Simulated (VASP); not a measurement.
# Cu (Cmce) in VASP: a series of runs, part 2 of 2

VASP 6.6.1.

### Step 4. Relaxation of cell and atoms, PBE

This run uses another cell than the first one: it holds 3 atoms, not 4.

INCAR reads:

```
PREC = Accurate
ENCUT = 600
EDIFF = 1E-7
ISMEAR = 0
SIGMA = 0.1
LREAL = False
LASPH = True
NELM = 100
ALGO = Normal
ISIF = 3
LWAVE = False
LCHARG = False
GGA = PE
IBRION = 2
NSW = 90
EDIFFG = -0.04
```

KPOINTS reads:

```
regular mesh
0
Gamma
  6 6 6
```

POSCAR reads:

```
Cu
1.0
    3.5469184608      0.0000000000      0.0000000000
   -1.7734592304      3.0717214922      0.0000000000
    0.0000000000      0.0000000000      3.0234732012
Cu
3
Direct
    0.3333333333      0.6666666667      0.5000000000
    0.0000000000      0.0000000000      0.0000000000
    0.6666666667      0.3333333333      0.5000000000
```

Potentials or basis: VASP PAW PBE potentials, release 64 (Cu).

Launch:

```bash
$ cat potpaw_PBE.64/Cu/POTCAR > POTCAR
$ mpirun -np 1 vasp_std > vasp.out
```

OUTCAR:

```text
PREC = Accurate
   ENCUT = 600
   EDIFF = 1E-7
   ISMEAR = 0
   LREAL = False
   LASPH = True
   NELM = 100
   ISIF = 3
   GGA = PE
   IBRION = 2
   NSW = 90
   EDIFFG = -0.04

 ion  position               nearest neighbor table
   1  0.333  0.667  0.500-   3 2.05   3 2.05   3 2.05   2 2.55   2 2.55   2 2.55   2 2.55   2 2.55
                             2 2.55
   2  0.000  0.000  0.000-   1 2.55   3 2.55   1 2.55   3 2.55   1 2.55   1 2.55   3 2.55   3 2.55
                             3 2.55   3 2.55   1 2.55   1 2.55
   3  0.667  0.333  0.500-   1 2.05   1 2.05   1 2.05   2 2.55   2 2.55   2 2.55   2 2.55   2 2.55
                             2 2.55

  LATTYP: Found a hexagonal cell.
 ALAT       =     3.5469184608
 C/A-ratio  =     0.8524225281

  Lattice vectors:

 A1 = (   3.5469184608,   0.0000000000,   0.0000000000)
 A2 = (  -1.7734592304,   3.0717214922,   0.0000000000)
 A3 = (   0.0000000000,   0.0000000000,   3.0234732012)

Analysis of symmetry for initial positions (statically):
=====================================================================
 Subroutine PRICEL returns:
 Original cell was already a primitive cell.

 Routine SETGRP: Setting up the symmetry group for a
 hexagonal supercell.

 Subroutine GETGRP returns: Found 24 space group operations
 (whereof 24 operations were pure point group operations)
 out of a pool of 24 trial point group operations.

The static configuration has the point symmetry D_6h.

Analysis of symmetry for dynamics (positions and initial velocities):
=====================================================================
 Subroutine PRICEL returns:
 Original cell was already a primitive cell.

 Routine SETGRP: Setting up the symmetry group for a
 hexagonal supercell.

 Subroutine GETGRP returns: Found 24 space group operations
 (whereof 24 operations were pure point group operations)
 out of a pool of 24 trial point group operations.

The dynamic configuration has the point symmetry D_6h.

 Subroutine INISYM returns: Found 24 space group operations
 (whereof 24 operations are pure point group operations),
 and found     1 'primitive' translations

----------------------------------------------------------------------------------------

                                     Primitive cell

  volume of cell :      32.9412

  direct lattice vectors                    reciprocal lattice vectors
     3.546918461  0.000000000  0.000000000     0.281934871  0.162775174  0.000000000
    -1.773459230  3.071721492  0.000000000     0.000000000  0.325550348  0.000000000
     0.000000000  0.000000000  3.023473201     0.000000000  0.000000000  0.330745449

  length of vectors
     3.546918461  3.546918461  3.023473201     0.325550348  0.325550348  0.330745449

  position of ions in fractional coordinates (direct lattice)
     0.333333333  0.666666667  0.500000000
     0.000000000  0.000000000  0.000000000
     0.666666667  0.333333333  0.500000000

  ion indices of the primitive-cell ions
   primitive index   ion index
                 1           1
                 2           2
                 3           3

----------------------------------------------------------------------------------------

[... 60 lines left out ...]
   PREC   = accura    normal or accurate (medium, high low for compatibility)
   ISTART =      0    job   : 0-new  1-cont  2-samecut
   ICHARG =      2    charge: 1-file 2-atom 10-const
   ISPIN  =      1    spin polarized calculation?
   LNONCOLLINEAR =      F non collinear calculations
   LSORBIT =      F    spin-orbit coupling
   LASPH  =      T    aspherical Exc in radial PAW
   ENCUT  =  600.0 eV  44.10 Ry    6.64 a.u.   7.08  7.08  6.04*2*pi/ulx,y,z
   NELM   =    100;   NELMIN=  2; NELMDL= -5     # of ELM steps
   EDIFF  = 0.1E-06   stopping-criterion for ELM
   LREAL  =      F    real-space projection
   EDIFFG = -.4E-01   stopping-criterion for IOM
   NSW    =     90    number of steps for IOM
   IBRION =      2    ionic relax: 0-MD 1-quasi-New 2-CG
   NFREE  =      1    steps in history (QN), initial steepest desc. (CG)
   ISIF   =      3    stress and relaxation
   ISYM   =      2    0-nonsym 1-usesym 2-fastsym
   POTIM  = 0.5000    time-step for ionic-motion
   TEBEG  =    0.0;   TEEND  =   0.0 temperature during run
   PSTRESS=    0.0 pullay stress
   NELECT =      33.0000    total number of electrons
   NUPDOWN=      -1.0000    fix difference up-down
   EMIN   =  10.00;   EMAX   =-10.00  energy-range for DOS
   EFERMI =   0.00;   METHOD = LEGACY
   ISMEAR =     0;   SIGMA  =   0.10  broadening in eV -4-tet -1-fermi 0-gaus
   EFERMI_NEDOS =   21; number of points for ismear=-14 and -15
   IALGO  =     38    algorithm
   IMIX   =      4    mixing-type and parameters
     AMIX     =   0.40;   BMIX     =  1.00
     AMIX_MAG =   1.60;   BMIX_MAG =  1.00
  volume/ion in A,a.u.               =      10.98        74.10
  Fermi-wavevector in a.u.,A,eV,Ry     =   1.638072  3.095508 36.508256  2.683281
  Thomas-Fermi vector in A             =   2.729106
   LORBIT       =      0    0 simple, 1 ext, 2 COOP (PROOUT), +10 PAW based schemes
   GGA     = PE    functional components
   LHFCALC =     F    Hartree Fock is set to
   AEXX    =    0.0000 exact exchange contribution
   IVDW    =     0    specifies the selected vdW correction
   LEPSILON=     F    determine dielectric tensor
   LRPA    =     F    only Hartree local field effects (RPA)
 conjugate gradient relaxation of ions
 non-spin polarized calculation
 Gauss-broadening in eV      SIGMA  =   0.10
  energy-cutoff  :      600.00
  volume of cell :       32.94
 maximum number of plane-waves:      1128
   NGX = 15   NGY = 15   NGZ = 13

--------------------------------------- Ionic step        1  -------------------------------------------

 number of electron      32.9999997 magnetization

 Free energy of the ion-electron system (eV)
  ---------------------------------------------------
  ext. energy  EPLUGINS =         0.00000000
  ---------------------------------------------------
  free energy    TOTEN  =        -9.01184614 eV

  energy without entropy =       -9.00282487  energy(sigma->0) =       -9.00733551

------------------------ aborting loop because EDIFF is reached ----------------------------------------

  FORCE on cell =-STRESS in cart. coord.  units (eV):
  Direction    XX          YY          ZZ          XY          YZ          ZX
  --------------------------------------------------------------------------------------
  -------------------------------------------------------------------------------------
  Total       13.1140822     13.1140822     -0.3014683      0.0000000      0.0000000     -0.0000000
  in kB      637.8364275    637.8364275    -14.6626704      0.0000000      0.0000000     -0.0000000
  external PRESSURE =     420.3367282 kB  Pullay stress =       0.0000000 kB
[... 24 lines left out ...]
--------------------------------------- Ionic step        2  -------------------------------------------

 number of electron      33.0000001 magnetization

 E-fermi :   4.3450     XC(G=0): -11.0267

 val. band max:        4.2789088035   @ k =   0.3333   0.1667   0.5000
 cond. band min:       4.4159060104   @ k =   0.3333   0.3333   0.3333
 fundamental gap:      0.1369972070
 Fermi energy:         4.3449788227

 k-point     1 :       0.0000    0.0000    0.0000
  band No.  band energies     occupation
      1      -2.9239      2.00000
      2       1.2065      2.00000
      3       1.6958      2.00000
      4       1.6958      2.00000
      5       1.7944      2.00000
      6       1.7944      2.00000
[... 610 lines left out ...]
  FREE ENERGIE OF THE ION-ELECTRON SYSTEM (eV)
  ---------------------------------------------------
  free  energy   TOTEN  =       -10.3633523151 eV

  energy  without entropy=      -10.3554551311  energy(sigma->0) =      -10.35940372

[... ionic steps 4 to 10 ...]

--------------------------------------- Ionic step       11  -------------------------------------------

 number of electron      32.9999999 magnetization

------------------------ aborting loop because EDIFF is reached ----------------------------------------
[... 69 lines left out ...]
--------------------------------------- Ionic step       13  -------------------------------------------

 number of electron      33.0000004 magnetization

 Free energy of the ion-electron system (eV)
  ---------------------------------------------------
  ext. energy  EPLUGINS =         0.00000000
  ---------------------------------------------------
  free energy    TOTEN  =       -10.87908871 eV

  energy without entropy =      -10.86682492  energy(sigma->0) =      -10.87295681

 E-fermi :   7.2995     XC(G=0): -12.5292

 val. band max:        7.2805907052   @ k =   0.1667   0.1667   0.0000
 cond. band min:       7.3284017613   @ k =   0.1667   0.1667   0.5000
 fundamental gap:      0.0478110561
 Fermi energy:         7.2994930228

 k-point     1 :       0.0000    0.0000    0.0000
  band No.  band energies     occupation
      1      -1.9102      2.00000
      2       2.7513      2.00000
      3       3.5883      2.00000
      4       3.6767      2.00000
      5       3.6767      2.00000
      6       3.7192      2.00000
[... 573 lines left out ...]
  FREE ENERGIE OF THE ION-ELECTRON SYSTEM (eV)
  ---------------------------------------------------
  free  energy   TOTEN  =       -10.8790887137 eV

  energy  without entropy=      -10.8668249151  energy(sigma->0) =      -10.87295681

 reached required accuracy - stopping structural energy minimisation
```

OSZICAR:

```text
N       E                     dE             d eps       ncg     rms          rms(c)
DAV:   1     0.241335761068E+03    0.24134E+03   -0.16810E+04  1176   0.330E+03
DAV:   2     0.376978409463E+01   -0.23757E+03   -0.23103E+03  1120   0.421E+02
DAV:   3    -0.112015123103E+02   -0.14971E+02   -0.13854E+02  1200   0.163E+02
DAV:   4    -0.114749904030E+02   -0.27348E+00   -0.27224E+00  1312   0.273E+01
[... 166 lines left out ...]
DAV:   7    -0.108790931418E+02    0.27977E-06   -0.13436E-04  1572   0.613E-01    0.148E-02
DAV:   8    -0.108790892956E+02    0.38463E-05   -0.25106E-05  1412   0.288E-01    0.637E-03
DAV:   9    -0.108790889372E+02    0.35833E-06   -0.60338E-06  1440   0.769E-02    0.188E-03
DAV:  10    -0.108790887965E+02    0.14070E-06   -0.38011E-07   908   0.151E-02    0.816E-04
DAV:  11    -0.108790887137E+02    0.82851E-07   -0.11078E-07   588   0.998E-03
  13 F= -.10879089E+02 E0= -.10872957E+02  d E =-.151219E-01
```

Run time: 3.4 min. Hardware: 1 thread of Intel Xeon Platinum 8488C (Sapphire Rapids), shared host; peak memory 0.16 GiB.

What came out:

```yaml
Free_energy: -10.8791 eV
Relaxed_volume: 12.20 Å³/atom
Relaxed_cell: a = 4.154 Å, b = 4.154 Å, c = 2.450 Å, α = 90.00°, β = 90.00°, γ = 120.00°
Space_group_after_relaxing_to_0.05_Å: P6/mmm (No. 191)
Energy_gained_by_relaxing: 622.4 meV/atom
Ionic_steps: 13
Pressure_after_relaxing: 0.3 GPa
Band_gap_on_the_k_mesh: none (metal or under the smearing width)
```

Stress tensor (GPa, compression positive):
```
0.16 0.00 0.00
0.00 0.16 0.00
0.00 0.00 0.52
```

The path:
| step | energy change (eV) | largest force (eV/Å) | pressure (GPa) | volume (Å³) |
| --- | --- | --- | --- | --- |
| 1 | 0.0000 | 0.0000 | 42.03 | 32.94 |
| 2 | -0.9659 | 0.0000 | -16.47 | 48.07 |
| 3 | -1.3515 | 0.0000 | -5.79 | 41.34 |
| 4 | -1.6087 | 0.0000 | -4.46 | 39.43 |
| 5 | -1.7583 | 0.0000 | -2.05 | 37.74 |
| 6 | -1.7236 | 0.0000 | 12.39 | 34.13 |
| 7 | -1.8265 | 0.0000 | 0.47 | 36.65 |
| 8 | -1.8167 | 0.0000 | 7.90 | 34.85 |
| 9 | -1.8507 | 0.0000 | 2.77 | 35.95 |
| 10 | -1.8518 | 0.0000 | 3.94 | 35.66 |
| 11 | -1.8521 | 0.0000 | 3.48 | 35.78 |
| 12 | -1.8627 | 0.0000 | -1.32 | 37.08 |
| 13 | -1.8672 | 0.0000 | 0.28 | 36.61 |

Final structure:
```cif
data_structure
_symmetry_space_group_name_H-M 'P 1'
_symmetry_Int_Tables_number 1
_cell_length_a 4.1545
_cell_length_b 4.1545
_cell_length_c 2.4495
_cell_angle_alpha 90.000
_cell_angle_beta 90.000
_cell_angle_gamma 120.000
_cell_volume 36.61
loop_
_atom_site_label
_atom_site_type_symbol
_atom_site_fract_x
_atom_site_fract_y
_atom_site_fract_z
_atom_site_occupancy
Cu1 Cu 0.33333 0.66667 0.50000 1
Cu2 Cu 0.00000 0.00000 0.00000 1
Cu3 Cu 0.66667 0.33333 0.50000 1
```

### Step 5. Single point, PBE

This run uses another cell than the first one: it holds 3 atoms, not 4.

INCAR reads:

```
ALGO = Fast ; EDIFF = 1E-6
ENCUT = 520 ; GGA = PE
ISIF = 2 ; ISMEAR = 0
LASPH = True ; LCHARG = False
LREAL = False ; LWAVE = False
NBANDS = 24 ; NELM = 100
PREC = Accurate ; SIGMA = 0.1
```

KPOINTS reads:

```
k-points
0
Gamma
  6 6 6
```

POSCAR is that of step 4.

Potentials or basis: VASP PAW PBE potentials, release 64 (Cu).

Launch:

```bash
$ cat potpaw_PBE.64/Cu/POTCAR > POTCAR
$ mpirun -np 1 vasp_std > vasp.out
```

OUTCAR:

```text
EDIFF = 1E-6
   ENCUT = 520
   GGA = PE
   ISIF = 2
   ISMEAR = 0
   LASPH = True
   LREAL = False
   NELM = 100
   PREC = Accurate

 ion  position               nearest neighbor table
   1  0.333  0.667  0.500-   3 2.05   3 2.05   3 2.05   2 2.55   2 2.55   2 2.55   2 2.55   2 2.55
                             2 2.55
   2  0.000  0.000  0.000-   1 2.55   3 2.55   1 2.55   3 2.55   1 2.55   1 2.55   3 2.55   3 2.55
[... 851 lines left out ...]

  FORCE on cell =-STRESS in cart. coord.  units (eV):
  Direction    XX          YY          ZZ          XY          YZ          ZX
  --------------------------------------------------------------------------------------
  -------------------------------------------------------------------------------------
  Total       13.1329551     13.1329551     -0.2809938      0.0000000      0.0000000      0.0000000
  in kB      638.7543591    638.7543591    -13.6668417      0.0000000      0.0000000      0.0000000
  external PRESSURE =     421.2806255 kB  Pullay stress =       0.0000000 kB

 VOLUME and BASIS-vectors are now :
 -----------------------------------------------------------------------------
  energy-cutoff  :      520.00
  volume of cell :       32.94
      direct lattice vectors                 reciprocal lattice vectors
     3.546918461  0.000000000  0.000000000     0.281934871  0.162775174  0.000000000
    -1.773459230  3.071721492  0.000000000     0.000000000  0.325550348  0.000000000
     0.000000000  0.000000000  3.023473201     0.000000000  0.000000000  0.330745449

 POSITION                                       TOTAL-FORCE (eV/Angst)
 -----------------------------------------------------------------------------------
     -0.00000      2.04781      1.51174        -0.000000      0.000000     -0.000000
      0.00000      0.00000      0.00000         0.000000      0.000000      0.000000
      1.77346      1.02391      1.51174         0.000000      0.000000      0.000000
 -----------------------------------------------------------------------------------
    total drift:                               -0.000000      0.000000     -0.000000

  FREE ENERGIE OF THE ION-ELECTRON SYSTEM (eV)
  ---------------------------------------------------
  free  energy   TOTEN  =        -9.0115335527 eV

  energy  without entropy=       -9.0025114108  energy(sigma->0) =       -9.00702248
```

It took 21 s on 1 thread of Intel Xeon Platinum 8488C (Sapphire Rapids), shared host; peak memory 0.15 GiB.

What came out:

```yaml
Free_energy: -9.0115 eV
Pressure: 42.1 GPa
Band_gap_on_the_k_mesh: none (metal or under the smearing width)
```

Stress tensor (GPa, compression positive):
```
63.88  0.00  0.00
 0.00 63.88  0.00
 0.00  0.00 -1.37
```

Levels at points of the mesh, in eV from the Fermi level:
```tsv
k point	band 12	band 13	band 14	band 15	band 16	band 17	band 18	band 19	band 20	band 21
(0.00, 0.00, 0.00)	-3.19	-2.86	-2.80	-1.80	-1.80	5.48	7.48	7.48	7.54	7.54
(0.50, 0.00, 0.00)	-2.29	-2.27	-2.21	-2.00	-1.82	-1.30	1.06	7.29	11.42	11.45
(0.00, 0.00, 0.50)	-2.25	-2.25	-2.16	-2.07	-2.03	-2.03	9.42	9.42	10.61	10.65
(0.50, 0.00, 0.50)	-2.59	-2.12	-1.91	-1.86	-1.40	-0.08	1.90	2.38	6.18	8.71
```

Caveat: the pressure on the cell as given is tens of GPa.

### Step 6. Single point, PBE

This run uses another cell than the first one: it holds 2 atoms, not 4.

INCAR reads:

```
  PREC = Accurate
  ENCUT = 520
  EDIFF = 1E-6
  ISMEAR = 0
  SIGMA = 0.1
  LREAL = F
  LASPH = T
  NELM = 100
  ALGO = Normal
  ISIF = 2
  LWAVE = F
  LCHARG = T
  GGA = PE
  LELF = T
  LVHAR = T
  NBANDS = 18
```

KPOINTS reads:

```
regular mesh
0
Gamma
  8 8 8
```

POSCAR reads:

```
Cu
1.0
    1.2444739293     -4.0243669211      0.0000000000
    1.2444739293      4.0243669211      0.0000000000
    0.0000000000      0.0000000000      2.5097161975
Cu
2
Direct
    0.1342067561      0.8657932439      0.2500000000
    0.8657932439      0.1342067561      0.7500000000
```

Potentials or basis: VASP PAW PBE potentials, release 64 (Cu).

Launch:

```bash
$ cat potpaw_PBE.64/Cu/POTCAR > POTCAR
$ mpirun -np 1 vasp_std > vasp.out
```

Wall time 41 s (1 thread of Intel Xeon Platinum 8375C at 2.90GHz (Ice Lake), shared host); peak memory 0.17 GiB.

The run converged. Its results:

* Free energy: -7.1588 eV
* Pressure: 0.4 GPa
* Band gap on the k mesh: none (metal or under the smearing width)

Forces on the atoms (eV/Å):
```
Cu   0.000  0.002  0.000
Cu   0.000 -0.002  0.000
```

Stress tensor (GPa, compression positive):
```
0.34 0.00 0.00
0.00 0.38 0.00
0.00 0.00 0.51
```

Levels at points of the mesh, in eV from the Fermi level:
```tsv
k point	band 7	band 8	band 9	band 10	band 11	band 12	band 13	band 14	band 15	band 16
(0.00, 0.00, 0.00)	-2.30	-2.00	-1.83	-1.69	-1.45	0.08	4.60	14.42	17.57	18.47
(0.50, 0.00, 0.00)	-2.61	-2.42	-2.07	-1.65	-0.52	1.10	2.42	6.54	12.57	15.20
(0.50, 0.50, 0.00)	-2.47	-2.26	-2.24	-1.92	-1.61	-1.53	13.32	14.85	14.98	17.18
(0.00, 0.00, 0.50)	-2.67	-2.67	-1.71	-1.71	-0.06	-0.06	8.00	8.00	9.18	9.18
(0.50, 0.00, 0.50)	-1.80	-1.80	-1.30	-1.30	3.58	3.58	7.21	7.21	9.32	9.32
(0.50, 0.50, 0.50)	-1.97	-1.97	-1.55	-1.55	-0.82	-0.82	3.50	3.50	17.58	17.58
```

### Step 7. Overview

```csv
task,cell,k mesh,cutoff (eV),mesh quality,gap on the mesh (eV),pressure (GPa),relaxed volume (Å³/atom),largest force (eV/Å)
relaxation of cell and atoms,relaxed,6 × 6 × 4,600,coarse,none,0.1,12.03,0.03
single point,"Cmce, 12.01 Å³/atom",6 × 6 × 4,520,coarse,none,49.0,-,12.02
relaxation of cell and atoms,relaxed,6 × 6 × 6,600,not flagged,none,0.3,12.20,-
single point,"P6/mmm, 10.98 Å³/atom",6 × 6 × 6,520,not flagged,none,42.1,-,-
single point,"Cmcm, 12.57 Å³/atom",8 × 8 × 8,520,not flagged,none,0.4,-,-
```

Alike in all rows: level PBE; potentials or basis VASP PAW PBE potentials, release 64 (Cu); no spin polarisation; smearing gaussian 0.1 eV.

Caveats: some runs use coarse meshes; the pressure on the cell as given is tens of GPa (some runs); forces of over 1 eV/Å show positions far from the minimum, so gaps and moduli don't describe the material at rest (some runs).

Total energies depend on the potentials used, so only differences within one code and one set of settings carry meaning.
